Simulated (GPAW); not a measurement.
# KCl (Sylvite): equation of state with TPSS

The system is KCl (Sylvite).

```
K Cl
1.0
     0.00000    3.14647    3.14647
     3.14647    0.00000    3.14647
     3.14647    3.14647    0.00000
K Cl
1 1
Direct
  0.00000 0.00000 0.00000
  0.50000 0.50000 0.50000
```

- Program: GPAW 26.7.0
- Task: equation of state
- Functional: TPSS
- Potentials or basis: GPAW PAW data sets (gpaw-data 1.2.1)
- Cutoff: 600 eV
- Basis: pw
- k mesh: 7 × 7 × 7
- Occupations: fermi-dirac, width 0.05 eV
- Spin: no spin polarisation

The equilibrium volume is 32.95 Å³/atom (rough: see the caveat) and the bulk modulus is 16.1 GPa (rough).

Energy against volume, from the lowest point:
| volume (Å³/atom) | energy (meV/atom) |
| --- | --- |
| 29.282 | 24.36 |
| 29.905 | 16.25 |
| 30.528 | 10.06 |
| 31.151 | 5.26 |
| 31.774 | 2.22 |
| 32.397 | 0.52 |
| 33.020 | 0.00 |

It took 6.2 min on 1 thread of Intel(R) Xeon(R) 6975P-C (Granite Rapids), with other jobs on the host, peak memory 0.62 GiB.

Caveat: the minimum lies near or beyond the end of the volumes run; the PAW data sets were made with another functional, which shifts forces and pressure a little.
